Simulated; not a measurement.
Band structure of Th2SbN2

```
Th Sb N
1.0
    -2.02450    2.02450    6.78500
     2.02450   -2.02450    6.78500
     2.02450    2.02450   -6.78500
Th Sb N
2 1 2
Direct
  0.34400 0.34400 0.00000
  0.65600 0.65600 0.00000
  0.00000 0.00000 0.00000
  0.25000 0.75000 0.50000
  0.75000 0.25000 0.50000
```

Atom numbers follow the list: Th1, Th2, Sb3, N4, N5.

The cell comes from COD entry 2106251, which wasn't checked; take it as a given geometry.

No spin–orbit coupling, which matters for the heavy atoms here.

Method: DFT, PBE, all-electron LAPW, scalar-relativistic.

Sampling and basis: a Γ-centred 7×7×9 k mesh, Fermi–Dirac smearing of 0.01 eV, basis error target 1 meV/atom, no spin polarisation; this mesh doesn't keep the crystal's whole symmetry, which leaves small spurious terms.

Points in fractions of the reciprocal vectors of this cell: Γ (0, 0, 0), X (0, 0, 0.5), P (0.25, 0.25, 0.25), N (0, 0.5, 0), M (0.5, 0.5, -0.5), S (0.272, 0.728, -0.272), S0 (-0.272, 0.272, 0.272). The path joins them by straight lines in the order Γ–X–P–N–Γ–M–S–S0–Γ; legs that retrace an earlier one aren't tabulated. Energies are in eV from the Fermi level.

(1) List the levels at Γ between -14 and 3.5 eV.

(2) List the levels at N between -14 and 3.5 eV.

(3) List the levels at P between -14 and 3.5 eV.

(4) What is the band gap?

## Answers

(1) -12.27, -11.47, -8.37, -4.15, -2.94, -2.57 (×2), -1.17 (×2), -0.18, 0.79 (×2), 1.38, 2.20, 2.37, 3.29.

(2) -11.11, -11.08, -8.06, -3.20, -2.31, -2.27, -2.19, -2.17, -1.39, -0.95, -0.72, 0.46, 2.38, 2.40, 2.79, 3.02, 3.31 (×2).

(3) -10.41 (×2), -7.76, -3.51, -2.85, -2.44 (×2), -0.80 (×2), -0.77, -0.68 (×2), 2.00, 2.92 (×2), 3.14.

(4) none: with an odd electron count and no spin polarisation the bands can't all be full, a metal in this set-up (spin order or a larger cell could open a gap).

The run behind this (5 atoms in its input) took 2.7 min on 2 threads (processor not recorded). The program was a development build.
